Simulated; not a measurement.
# GaP (F-43m): notebook

Aim: see how the results for GaP move with the level of theory and the settings. Levels: PBE, LDA, PBEsol. Tasks: elastic constants, Born charges and dielectric tensor, band structure.

Program: an electronic-structure code. These are calculated values, not measurements. Logs are shortened: lines on timing, memory, paths and dates and some standing lists are left out, and cuts for length are marked.

**Experimental background.**

From “Stacking defects in GaP nanowires: Electronic structure and optical properties”, 2018, arxiv:1810.01194, for a bulk crystal of GaP at 10 K: band gap 2.34 eV (indirect).

The runs below are set against these values where they give the same quantity.

**1. The structure**

Symmetry: F-43m, No. 216, cubic system. Conventional cell: a = 5.451 Å, b = 5.451 Å, c = 5.451 Å, α = 90.00°, β = 90.00°, γ = 90.00°. Around Ga (site symmetry -43m) lie 4 P at 2.36 Å. P (site symmetry -43m) has 4 Ga at 2.36 Å as nearest neighbours.

**2. Elastic constants, PBE**

input.yaml reads:

```yaml
crystal:
  lattice:
    - [0.0, 2.72525, 2.72525]
    - [2.72525, 0.0, 2.72525]
    - [2.72525, 2.72525, 0.0]
  atoms:
    - { symbol: Ga, position: [0.0, 0.0, 0.0] }
    - { symbol: P, position: [0.75, 0.75, 0.75] }
hamiltonian:
  xc: pbe
  pseudopotentials: { kind: paw }
kpoints:
  mp_grid: { grid: [6, 6, 6] }
scf:
  occupations: { method: fixed }
output:
  forces: true
  stress: true
elastic:
  mode: relaxed_ion
  stencil: two_point
```

Potentials or basis: built-in PAW.

Launch:

```sh
> dft run input.yaml --threads 2 --pin off --max-ram 5632MiB --backend cpu --events-out ev --progress --plain --runs-dir out
```

The program printed:

```text
Warning: RAYON_NUM_THREADS=2 ignored (pool sized by the plan → 2); use --threads N
Engine: dft, x86_64-unknown-linux-gnu
Pseudopotentials: kind: paw
Pseudopotential: Ga, paw, valence charge 13, recommended cutoff 420 eV (normal), Ga.paw
Pseudopotential: P, paw, valence charge 5, recommended cutoff 420 eV (normal), P.paw
Functional definition: PBE
  parameter kappa = 0.804
  parameter beta = 0.06672455060314922
  exchange = pbe_x(kappa = kappa, mu = beta*pi^2/3)
  correlation = pbe_c(beta = beta)
Crystal: 2 atoms, lattice volume = 40.481 Å³
Basis set: ecut = 420 eV, 749 PW (Γ), exchange–correlation on 54×54×54 points (8 copies of the dense FFT grid, shifted against one another)
Bands: 13, of which v1, the nominal top of the filled ones, is band 9 counted from 1 (8 counted from 0)
Symmetry: 24 space group operations
Space group: F-43m (ITA 216), of the structure as read, at distance tolerance 3.4e-5 Å
k-points: 16 of 216 (time reversal used)
Non-local potential: Ga, projectors of the file, l = 0: 2, l = 1: 2, l = 2: 3, l = 3: 1
Non-local potential: P, projectors of the file, l = 0: 2, l = 1: 2, l = 2: 2
PAW form: soft (Blöchl's): semilocal exchange-correlation on the pseudo side does not see the compensation charge
PAW one-centre angular grid: Ga, 590 points (default); XC on 64 Gauss nodes
PAW one-centre angular grid: P, 110 points (default); XC on 64 Gauss nodes
Initial density: superposition of atomic densities (neutral atoms: chi_scale 0, normalization atom), corrected by the library's trained network
Initial wavefunctions: pseudopotential atomic-orbital guess
Functional: x = pbe(κ = 0.804, μ = 0.2195149727645171), c = pbe(β = 0.06672455060314922)
SCF iter   1: F=—  HF=-4539.535111 eV  |F-HF|=—  |Δ(HF+E_count)|=         —  Δρ=1.41e-3  dr2=8.81e-4  ethr=1.77e-3  ⟨swp⟩=5.0  Hψ=1101  notcnv=0  defer=27
preconditioner: auto → none  [insulator: Δε(μ)=1.644 eV  Ē_g=15.511 eV  n_scr=14 (ndim 8)  ℏωp=24.8 eV  f_vac=0.011  ε∞_Penn≈3.5]
SCF iter   2: F=—  HF=-4539.534336 eV  |F-HF|=—  |Δ(HF+E_count)|=   7.75e-4  Δρ=1.22e-3  dr2=4.00e-4  ethr=4.89e-6  ⟨swp⟩=2.9  Hψ=553  notcnv=0  defer=30
SCF iter   3: F=—  HF=-4539.534145 eV  |F-HF|=—  |Δ(HF+E_count)|=   1.91e-4  Δρ=4.56e-4  dr2=5.94e-5  ethr=2.22e-6  ⟨swp⟩=2.0  Hψ=390  notcnv=0  defer=27
SCF iter   4: F=—  HF=-4539.534187 eV  |F-HF|=—  |Δ(HF+E_count)|=   4.16e-5  Δρ=1.69e-4  dr2=6.38e-6  ethr=3.30e-7  ⟨swp⟩=2.0  Hψ=382  notcnv=0  defer=26
SCF iter   5: F=—  HF=-4539.534183 eV  |F-HF|=—  |Δ(HF+E_count)|=   3.50e-6  Δρ=3.90e-5  dr2=7.17e-7  ethr=3.54e-8  ⟨swp⟩=2.1  Hψ=344  notcnv=0  defer=22
SCF iter   6: F=—  HF=-4539.534185 eV  |F-HF|=—  |Δ(HF+E_count)|=   1.49e-6  Δρ=2.55e-5  dr2=1.33e-7  ethr=3.98e-9  ⟨swp⟩=2.0  Hψ=272  notcnv=0  defer=22
SCF iter   7: F=—  HF=-4539.534185 eV  |F-HF|=—  |Δ(HF+E_count)|=   9.44e-9  Δρ=5.63e-6  dr2=5.70e-9  ethr=7.40e-10  ⟨swp⟩=2.1  Hψ=332  notcnv=0  defer=22
SCF iter   8: F=—  HF=-4539.534185 eV  |F-HF|=—  |Δ(HF+E_count)|=   2.21e-9  Δρ=1.18e-6  dr2=2.67e-10  ethr=3.17e-11  ⟨swp⟩=2.0  Hψ=347  notcnv=0  defer=22
SCF iter   9: F=—  HF=-4539.534185 eV  |F-HF|=—  |Δ(HF+E_count)|=  1.19e-10  Δρ=3.57e-7  dr2=2.37e-11  ethr=1.48e-12  ⟨swp⟩=2.0  Hψ=310  notcnv=0  defer=21
SCF iter  10: F=-4539.534185 eV  HF=-4539.534185 eV  |F-HF|=9.09e-13  |Δ(HF+E_count)|=  1.00e-11  Δρ=3.10e-9  dr2=3.38e-15  ethr=1.00e-12  ⟨swp⟩=8.0  Hψ=1398  notcnv=0
SCF 1 converged in 10 iterations: F = -4539.534185 eV  dr2 = 3.38e-15
Crystal: 2 atoms, lattice volume = 40.400 Å³
Symmetry: 8 space group operations
k-points: 30 of 216 (time reversal used)
Initial density: handed on by an earlier stage of this run
Initial wavefunctions: those handed on with the density
iter 1 solved again at ethr=4.62e-8 eV; its pass at ethr=3.10e-3 eV (dr2=8.31e-6 eV) is discarded
SCF iter   1: F=—  HF=-4539.532833 eV  |F-HF|=—  |Δ(HF+E_count)|=         —  Δρ=1.35e-4  dr2=8.44e-6  ethr=4.62e-8  ⟨swp⟩=2.8  Hψ=2326  notcnv=0  defer=39
preconditioner: auto → none  [insulator: Δε(μ)=1.631 eV  Ē_g=15.515 eV  n_scr=14 (ndim 8)  ℏωp=24.8 eV  f_vac=0.007  ε∞_Penn≈3.6]
SCF iter   2: F=—  HF=-4539.532834 eV  |F-HF|=—  |Δ(HF+E_count)|=   6.20e-7  Δρ=5.94e-5  dr2=1.15e-6  ethr=4.62e-8  ⟨swp⟩=2.0  Hψ=489  notcnv=0  defer=31
SCF iter   3: F=—  HF=-4539.532836 eV  |F-HF|=—  |Δ(HF+E_count)|=   1.97e-6  Δρ=2.29e-5  dr2=1.86e-7  ethr=6.41e-9  ⟨swp⟩=2.6  Hψ=659  notcnv=0  defer=38
SCF iter   4: F=—  HF=-4539.532836 eV  |F-HF|=—  |Δ(HF+E_count)|=   9.31e-9  Δρ=5.76e-6  dr2=7.86e-9  ethr=1.03e-9  ⟨swp⟩=2.0  Hψ=660  notcnv=0  defer=38
SCF iter   5: F=—  HF=-4539.532836 eV  |F-HF|=—  |Δ(HF+E_count)|=  1.32e-10  Δρ=1.71e-6  dr2=6.86e-10  ethr=4.37e-11  ⟨swp⟩=2.0  Hψ=668  notcnv=0  defer=38
SCF iter   6: F=—  HF=-4539.532836 eV  |F-HF|=—  |Δ(HF+E_count)|=  8.04e-10  Δρ=2.09e-7  dr2=1.18e-11  ethr=3.81e-12  ⟨swp⟩=2.0  Hψ=504  notcnv=0  defer=38
[... 71 lines left out ...]
SCF iter   1: F=—  HF=-4539.534163 eV  |F-HF|=—  |Δ(HF+E_count)|=         —  Δρ=8.08e-5  dr2=1.16e-6  ethr=6.09e-9  ⟨swp⟩=2.3  Hψ=3254  notcnv=0  defer=73
preconditioner: auto → none  [insulator: Δε(μ)=1.641 eV  Ē_g=15.507 eV  n_scr=14 (ndim 8)  ℏωp=24.8 eV  f_vac=0.009  ε∞_Penn≈3.5]
SCF iter   2: F=—  HF=-4539.534163 eV  |F-HF|=—  |Δ(HF+E_count)|=   2.73e-7  Δρ=3.56e-5  dr2=1.95e-7  ethr=6.09e-9  ⟨swp⟩=2.0  Hψ=980  notcnv=0  defer=72
SCF iter   3: F=—  HF=-4539.534163 eV  |F-HF|=—  |Δ(HF+E_count)|=   2.58e-8  Δρ=4.60e-6  dr2=4.71e-9  ethr=1.08e-9  ⟨swp⟩=2.0  Hψ=981  notcnv=0  defer=72
SCF iter   4: F=—  HF=-4539.534163 eV  |F-HF|=—  |Δ(HF+E_count)|=   2.00e-9  Δρ=7.91e-7  dr2=1.30e-10  ethr=2.62e-11  ⟨swp⟩=2.4  Hψ=859  notcnv=0  defer=72
SCF iter   5: F=—  HF=-4539.534163 eV  |F-HF|=—  |Δ(HF+E_count)|=  7.09e-11  Δρ=1.46e-7  dr2=5.06e-12  ethr=7.24e-13 (applied; sched 1.00e-12)  ⟨swp⟩=2.5  Hψ=841  notcnv=0  defer=72
SCF iter   6: F=—  HF=-4539.534163 eV  |F-HF|=—  |Δ(HF+E_count)|=  1.82e-12  Δρ=2.67e-8  dr2=1.31e-13  ethr=2.81e-14 (applied; sched 1.00e-12)  ⟨swp⟩=2.2  Hψ=1012  notcnv=0  defer=72
SCF iter   7: F=—  HF=-4539.534163 eV  |F-HF|=—  |Δ(HF+E_count)|=    0.00e0  Δρ=1.52e-8  dr2=6.89e-14  ethr=1.00e-12  ⟨swp⟩=5.0  Hψ=2136  notcnv=0
SCF iter   8: F=-4539.534163 eV  HF=-4539.534163 eV  |F-HF|=9.09e-13  |Δ(HF+E_count)|=    0.00e0  Δρ=1.83e-9  dr2=8.11e-16  ethr=1.00e-12  ⟨swp⟩=4.0  Hψ=2004  notcnv=0
SCF 9 converged in 8 iterations: F = -4539.534163 eV  dr2 = 8.11e-16
relax step   2: F+E_penalty+E_count = -4539.53416312 eV  Δ(F+E_penalty+E_count) = -1.215e-5 eV  max|allowed force component| = 1.618e-7 eV/Å  Δτ_max = 0.0008 Å  (8 SCF iters, accepted)
iter 1 solved again at ethr=1.00e-12 eV; its pass at ethr=3.10e-3 eV (dr2=1.13e-12 eV) is discarded
SCF iter   1: F=—  HF=-4539.534163 eV  |F-HF|=—  |Δ(HF+E_count)|=         —  Δρ=7.81e-8  dr2=1.34e-12  ethr=1.00e-12  ⟨swp⟩=2.7  Hψ=3426  notcnv=0  defer=48
SCF iter   2: F=—  HF=-4539.534163 eV  |F-HF|=—  |Δ(HF+E_count)|=   3.97e-7  Δρ=5.16e-8  dr2=1.19e-12  ethr=7.47e-15 (applied; sched 1.00e-12)  ⟨swp⟩=3.9  Hψ=1506  notcnv=0  defer=48
SCF iter   3: F=—  HF=-4539.534163 eV  |F-HF|=—  |Δ(HF+E_count)|=  9.09e-13  Δρ=2.91e-8  dr2=2.59e-13  ethr=6.62e-15 (applied; sched 1.00e-12)  ⟨swp⟩=1.3  Hψ=631  notcnv=0  defer=48
SCF iter   4: F=-4539.534163 eV  HF=-4539.534163 eV  |F-HF|=0.00e0  |Δ(HF+E_count)|=  9.09e-13  Δρ=1.83e-8  dr2=7.89e-14  ethr=1.00e-12  ⟨swp⟩=3.0  Hψ=1963  notcnv=0
SCF 10 converged in 4 iterations: F = -4539.534163 eV  dr2 = 7.89e-14
SCF converged after 10 iterations
Free energy (F): -4539.534185 eV
Harris-Foulkes:  -4539.534185 eV  (|F-HF|=9.09e-13)
Internal energy: -4539.534185 eV  (E = F + TS)
E sigma→0 (E₀):  -4539.534185 eV
Fermi energy:    7.092285 eV
--- Per-component energies (eV) ---
  E_band       = -58.173592
  E_kinetic    = 186.372972
  E_local      = -2200.545014  (includes V_loc(G=0)·N_el)
  E_nonlocal   = 458.868147
  E_hartree    = 1017.618756
  E_xc         = -130.788906
  E_vxc        = -119.043720  (∫ρ·V_xc dr)
  E_paw        = -2558.415093  (= ΣΔE_a)
  E_vpaw       = -419.063385  (= ΣTr[D̂ρ^β])
  E_aug_tail   = -0.000104  (compensation charges beyond the density's cutoff)
  E_ewald      = -1312.644944
  E_smearing   = -0.000000  (= −TS)
  E_closure    = 0.000000  (closes the sum)
  Σ components = -4539.534185   (vs F -4539.534185, Δ=0.00e0)
--- Forces (eV/Å), atoms counted from 1 ---
  atom   1  Ga    -0.00000000     0.00000000    -0.00000000
  atom   2  P      0.00000000    -0.00000000    -0.00000000
  max |Σ_I F_I| component: 3.70e-17 eV/Å
--- Stress (GPa, compression-positive) ---
        2.531794       0.000000      -0.000000
       -0.000000       2.531794       0.000000
       -0.000000       0.000000       2.531794
  P = ⅓ Tr σ = 2.5318 GPa (25.318 kbar)
--- Band table (eV; the first three rows and the last of 16) ---
  k-point 0: bands = ["-7.4460", "-7.4460", "-7.4460", "-7.3466", "-7.3466", "-5.4012", "7.0923", "7.0923", "7.0923", "8.9192", "10.9731", "10.9731", "10.9731"]
  k-point 1: bands = ["-7.4692", "-7.4382", "-7.4382", "-7.3465", "-7.3465", "-5.0450", "4.7047", "6.7210", "6.7210", "9.5048", "11.5214", "11.5214", "12.1169"]
  k-point 2: bands = ["-7.5099", "-7.4255", "-7.4255", "-7.3429", "-7.3429", "-4.0976", "1.8834", "6.1848", "6.1848", "8.9897", "11.8980", "11.8980", "14.6885"]
  k-point 15: bands = ["-7.5506", "-7.4000", "-7.3858", "-7.3670", "-7.3334", "-2.3652", "0.4836", "3.7157", "3.8281", "10.5677", "10.7368", "14.6373", "14.6610"]
--- Elastic constants: 2 strain directions × 2 members + reference (group order 24) ---
  dense FFT box of the reference and of every strained cell: 27×27×27
  strains applied: 11, 23; error gains: componentwise 1.00 (the most a stress slope's error grows in a printed constant), spectral 1.73 (1 for all six strains in a standard setting)
  C = ∂σ_k/∂η_j (tension-positive GPa; Voigt order 11 22 33 23 13 12):
       137.511     63.900     63.900      0.000      0.000     -0.000
        63.900    137.511     63.900      0.000      0.000     -0.000
        63.900     63.900    137.511      0.000      0.000      0.000
        -0.000      0.000      0.000     67.311      0.000     -0.000
        -0.000     -0.000      0.000      0.000     67.311      0.000
        -0.000      0.000     -0.000      0.000      0.000     67.311
  reference stress σ⁰ (GPa):     -2.532     -2.532     -2.532     -0.000      0.000      0.000
  C* (energy form; C + prestress term) asymmetry max|C*_kj − C*_jk| = 2.132e-14 GPa — a small one proves nothing (zero by symmetry where the batch's group is 432, −43m or m−3m); a large one is finite-difference/SCF noise where every solve meets its electron count
  moduli (Voigt/Reuss/Hill, GPa): K = 88.44/88.44/88.44   G = 55.11/50.55/52.83   E = 132.17   ν = 0.251
  mechanically stable: yes (min eigenvalue of sym C = 67.31 GPa)
  strain η (Voigt 11):  stress-route row diagonal C_11 = 137.51 GPa, energy-path curvature d²(F+E_count+ΔE)/dδ²/Ω₀ = 137.99 GPa
         δ    σ_11 (GPa)             F (eV)   n_scf  n_hpsi   n_pw
    -2.000e-3      -2.8071       -4539.5328360       8    7555    805   relax 0 steps, max|allowed force component| 5.55e-17 eV/Å
     2.000e-3      -2.2571       -4539.5354096       7    6872    805   relax 0 steps, max|allowed force component| 5.55e-17 eV/Å
  strain η (Voigt 23):  stress-route row diagonal C_44 = 67.31 GPa, energy-path curvature d²(F+E_count+ΔE)/dδ²/Ω₀ = 69.37 GPa
         δ    σ_23 (GPa)             F (eV)   n_scf  n_hpsi   n_pw
    -2.000e-3      -0.1346       -4539.5341631       4    7970    805   relax 3 steps, max|allowed force component| 1.16e-7 eV/Å
     2.000e-3       0.1346       -4539.5341631       4    7974    805   relax 2 steps, max|allowed force component| 1.62e-7 eV/Å
```

Run time: 42 s. Hardware: 2 threads of Intel Xeon at 2.50GHz (Skylake/Cascade Lake), shared host; peak memory 0.37 GiB.

Results:

| Item | Value |
| --- | --- |
| Free energy | -4539.5342 eV |
| Pressure | 2.5 GPa |
| Band gap on the k mesh | 1.65 eV, indirect (least direct gap 1.83 eV) |
| Elastic constants C11, C12, C44 | 138, 64, 67 GPa |
| Voigt bulk modulus | 88 GPa |

Levels at points of the mesh, in eV from the valence-band top:
| k point | band 7 | band 8 | band 9 | band 10 | band 11 | band 12 |
| --- | --- | --- | --- | --- | --- | --- |
| (0.00, 0.00, 0.00) | 0.00 | 0.00 | 0.00 | 1.83 | 3.88 | 3.88 |
| (0.00, 0.00, -0.50) | -6.64 | -1.12 | -1.12 | 1.67 | 4.71 | 4.71 |
| (0.00, -0.50, -0.50) | -6.76 | -2.69 | -2.69 | 1.65 | 1.82 | 10.57 |

Elastic tensor in Voigt notation (GPa, in the Cartesian axes of the cell as first typed):
```
138  64  64   0   0   0
 64 138  64   0   0   0
 64  64 138   0   0   0
  0   0   0  67   0   0
  0   0   0   0  67   0
  0   0   0   0   0  67
```

**3. Born charges and dielectric tensor, PBE**

input.yaml, as its differences from that of step 2:

```diff
@@ -12,3 +12,3 @@
 kpoints:
-  mp_grid: { grid: [6, 6, 6] }
+  mp_grid: { grid: [8, 8, 8] }
 scf:
@@ -16,6 +16,4 @@
 output:
-  forces: true
-  stress: true
-elastic:
-  mode: relaxed_ion
-  stencil: two_point
+  eigenvalues: true
+dielectric:
+  method: response
```

Potentials or basis: built-in PAW.

Launch:

```sh
> dft run input.yaml --threads 2 --pin off --max-ram 5632MiB --backend cpu --events-out ev --progress --plain --runs-dir out
```

The program printed:

```text
Warning: RAYON_NUM_THREADS=2 ignored (pool sized by the plan → 2); use --threads N
[... 9 set-up lines as earlier in the session ...]
Crystal: 2 atoms, lattice volume = 40.481 Å³
Basis set: ecut = 420 eV, 749 PW (Γ), exchange–correlation on 54×54×54 points (8 copies of the dense FFT grid, shifted against one another)
Bands: 13, of which v1, the nominal top of the filled ones, is band 9 counted from 1 (8 counted from 0)
[... 1 set-up line as earlier in the session ...]
k-points: 95 of 512 (irreducible under 4 space group operations, time reversal used)
[... 8 set-up lines as earlier in the session ...]
SCF iter   1: F=—  HF=-4539.548897 eV  |F-HF|=—  |Δ(HF+E_count)|=         —  Δρ=1.57e-3  dr2=1.34e-3  ethr=1.77e-3  ⟨swp⟩=4.9  Hψ=6524  notcnv=0  defer=173
preconditioner: auto → none  [insulator: Δε(μ)=1.630 eV  Ē_g=15.513 eV  n_scr=14 (ndim 8)  ℏωp=24.8 eV  f_vac=0.011  ε∞_Penn≈3.5]
[... 27 lines left out ...]
E sigma→0 (E₀):  -4539.547891 eV
Fermi energy:    7.085932 eV
--- Per-component energies (eV) ---
  E_band       = -58.217621
  E_kinetic    = 186.315354
  E_local      = -2200.450559  (includes V_loc(G=0)·N_el)
  E_nonlocal   = 458.831956
  E_hartree    = 1017.545227
  E_xc         = -130.787510
  E_vxc        = -119.039786  (∫ρ·V_xc dr)
  E_paw        = -2558.357312  (= ΣΔE_a)
  E_vpaw       = -418.964445  (= ΣTr[D̂ρ^β])
  E_aug_tail   = -0.000104  (compensation charges beyond the density's cutoff)
  E_ewald      = -1312.644944
  E_smearing   = -0.000000  (= −TS)
  E_closure    = 0.000000  (closes the sum)
  Σ components = -4539.547891   (vs F -4539.547891, Δ=0.00e0)
--- Band table (eV; the first three rows and the last of 95) ---
  k-point 0: bands = ["-7.4452", "-7.4452", "-7.4452", "-7.3456", "-7.3456", "-5.4064", "7.0859", "7.0859", "7.0859", "8.9143", "10.9710", "10.9710", "10.9710"]
  k-point 1: bands = ["-7.4592", "-7.4405", "-7.4405", "-7.3456", "-7.3456", "-5.2039", "5.4583", "6.8561", "6.8561", "9.5376", "11.3201", "11.3201", "11.5528"]
  k-point 2: bands = ["-7.4897", "-7.4305", "-7.4305", "-7.3443", "-7.3443", "-4.6303", "3.2111", "6.4233", "6.4233", "9.2434", "11.8254", "11.8254", "13.4326"]
  k-point 94: bands = ["-7.5447", "-7.4065", "-7.3853", "-7.3607", "-7.3368", "-2.3485", "0.5382", "3.5112", "3.6660", "11.7868", "11.9484", "13.1883", "13.2301"]
--- Dielectric response (ions clamped): 3 representative field directions + reference, inside a basis on a mesh of 1000 k-points (Σ response iterations 15) ---
  ε∞ (high-frequency dielectric tensor):
       10.373145     0.000000     0.000000
        0.000000    10.373145     0.000000
        0.000000     0.000000    10.373145
  Born effective charges Z* (e; rows j = field, columns β = displacement):
    site 0:
         2.14767   -0.00000   -0.00000
        -0.00000    2.14767    0.00000
        -0.00000    0.00000    2.14767
    site 1:
        -2.14767    0.00000    0.00000
         0.00000   -2.14767   -0.00000
         0.00000   -0.00000   -2.14767
  Z* charge neutrality: 2.283e-4 e pre-enforcement
  solved inside a basis spanned on kpoints, on 10×10×10 k-points transformed towards the longest dipole: ε∞ is read to err by 2.8e-2, Z* by 1.4e-2 e (field_mesh: kpoints solves on kpoints); Z* is corrected for what the basis lacks
```

It took 78 s on 2 threads of Intel Xeon at 2.50GHz (Skylake/Cascade Lake), shared host; peak memory 0.55 GiB.

What came out:

```
Free energy                             : -4539.5479 eV
Band gap on the k mesh                  : 1.64 eV, indirect (least direct gap 1.83 eV)
Electronic dielectric tensor (diagonal) : 10.37
Born charges (mean of the diagonal)     : Ga +2.15; P -2.15 e
```

Electronic dielectric tensor:
```
10.37  0.00  0.00
 0.00 10.37  0.00
 0.00  0.00 10.37
```

Born effective charge tensors (e):
atom 1, Ga
```
2.15 0.00 0.00
0.00 2.15 0.00
0.00 0.00 2.15
```
atom 2, P
```
-2.15  0.00  0.00
 0.00 -2.15  0.00
 0.00  0.00 -2.15
```

**4. Band structure, LDA, spin-orbit coupling, no magnetisation**

input.yaml reads:

```yaml
crystal:
  lattice:
    - [0.0, 2.72525, 2.72525]
    - [2.72525, 0.0, 2.72525]
    - [2.72525, 2.72525, 0.0]
  atoms:
    - { symbol: Ga, position: [0.0, 0.0, 0.0] }
    - { symbol: P, position: [0.75, 0.75, 0.75] }
hamiltonian:
  xc: lda
  pseudopotentials: { kind: paw_fr }
magnetization:
  noncollinear: true
  spin_orbit: true
kpoints:
  mp_grid: { grid: [6, 6, 6] }
  band_path:
    path:
      - [[0.0, 0.0, 0.0], [0.5, 0.0, 0.5], [0.5, 0.25, 0.75], [0.375, 0.375, 0.75], [0.0, 0.0, 0.0], [0.5, 0.5, 0.5], [0.625, 0.25, 0.625], [0.5, 0.25, 0.75], [0.5, 0.5, 0.5], [0.375, 0.375, 0.75]]
      - [[0.625, 0.25, 0.625], [0.5, 0.0, 0.5]]
    npoints: 14
scf:
  occupations: { method: fermi_dirac, width: 0.05 }
  n_extra_bands: 6
output:
  forces: true
  stress: true
  eigenvalues: true
  fatbands: false
  write_density: true
  write_potential: true
  elf: true
  volumetric_format: npy
```

Launch:

```sh
> dft run input.yaml --threads 2 --pin off --max-ram 5632MiB --backend cpu --events-out ev --progress --plain --runs-dir out
```

It took 24 s on 2 threads of Intel Xeon at 2.50GHz (Skylake/Cascade Lake), shared host; peak memory 0.45 GiB.

Results (log left out):

| Property | Result |
| --- | --- |
| Free energy | -4433.8153 eV |
| Pressure | -2.7 GPa |
| Band gap on the k mesh | 1.46 eV, indirect (least direct gap 1.58 eV) |
| Band gap along the path | 1.40 eV, indirect (least direct gap 1.58 eV) |

Levels at the corners of the path, in eV from the valence-band top:
| point | band 15 | band 16 | band 17 | band 18 | band 19 | band 20 | band 21 | band 22 |
| --- | --- | --- | --- | --- | --- | --- | --- | --- |
| Γ | 0.00 | 0.00 | 0.00 | 0.00 | 1.58 | 1.58 | 3.64 | 3.64 |
| X | -2.75 | -2.75 | -2.73 | -2.73 | 1.46 | 1.46 | 1.64 | 1.64 |
| W | -3.66 | -3.65 | -3.53 | -3.48 | 4.55 | 4.56 | 4.72 | 4.75 |
| K | -4.04 | -4.01 | -2.31 | -2.31 | 2.00 | 2.01 | 4.65 | 4.65 |
| Γ | 0.00 | 0.00 | 0.00 | 0.00 | 1.58 | 1.58 | 3.64 | 3.64 |
| L | -1.20 | -1.20 | -1.12 | -1.12 | 1.47 | 1.47 | 4.56 | 4.56 |
| U | -4.04 | -4.01 | -2.31 | -2.31 | 2.00 | 2.01 | 4.65 | 4.65 |
| W | -3.66 | -3.65 | -3.53 | -3.48 | 4.55 | 4.56 | 4.72 | 4.75 |
| L | -1.20 | -1.20 | -1.12 | -1.12 | 1.47 | 1.47 | 4.56 | 4.56 |
| K | -4.04 | -4.01 | -2.31 | -2.31 | 2.00 | 2.01 | 4.65 | 4.65 |
| U | -4.04 | -4.01 | -2.31 | -2.31 | 2.00 | 2.01 | 4.65 | 4.65 |
| X | -2.75 | -2.75 | -2.73 | -2.73 | 1.46 | 1.46 | 1.64 | 1.64 |

Caveat: the k mesh misses the band edges, so the gap on the mesh is wider than the one along the path; the PAW data sets come from PBE, with cores solved anew for the run's functional, which leaves a small shift of forces and pressure.

[end of part 1 of 2]
